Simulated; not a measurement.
Consider a crystal of Ba₂HfO₄ in space group P6/mmm (No. 191), with Ba on 2e; Hf on 1a; O on 3f and 1b.

The calculation used DFT PBE, scalar-relativistic, plane waves, PAW. Cutoff 420 eV, Γ-centred mesh, Gaussian smearing, no spin polarisation.

Formation energies are uncorrected and refer to the elements' standard structures at the same level (O₂ as a molecule).

**Question.** Predict the relaxed structure.

**Answer.**

Space group P6/mmm (No. 191). a = 4.335 Å, b = 4.335 Å, c = 12.007 Å, α = 90.00°, β = 90.00°, γ = 120.00°
```tsv
atom	site	symmetry	x	y	z
Ba	2e	6mm	0.0000	0.0000	0.6815
Hf	1a	6/mmm	0.0000	0.0000	0.0000
O	3f	mmm	0.5000	0.0000	0.0000
O	1b	6/mmm	0.0000	0.0000	0.5000
```

Ba is surrounded by 1 O at 2.18 Å and 1 Hf at 3.82 Å; Hf is surrounded by 6 O at 2.17 Å, 6 O at 3.75 Å and 2 Ba at 3.82 Å; O on a site of symmetry mmm has 2 Hf at 2.17 Å and 4 O at 2.17 Å; O on a site of symmetry 6/mmm has 2 Ba at 2.18 Å. Another local minimum with the same sites may exist.

**Question.** Where does its energy lie, and is it a metal?

**Answer.** The energy over the elements is −1.13 eV/atom and the gap on the 12×12×4 mesh of the 7-atom cell is 0 eV (a metal).

The last run used Gaussian smearing of 0.10 eV. These runs have no spin–orbit coupling, which can matter for Hf. Symmetry constrained the relaxation, so the result can be a saddle point. Another cell of Ba2HfO4 relaxed alike, in I4/mmm (a Materials Project cell), lies 1.99 eV/atom lower, so this cell isn't the stable form at this level.

Wall times with 7 atoms in the input, where recorded: PBE single point, 4.5 s; PBE cell relaxation (3 runs), 26 s to 1.7 min each. They ran on one thread of Intel Xeon Platinum 8488C (Sapphire Rapids). Launch command: `dft run input.yaml --threads 1 --pin off --max-ram 2560MiB --backend cpu --events-out ev --progress --plain --runs-dir out`. Each time covers all that its run computed. The hosts were shared with other jobs. The program was a development build.
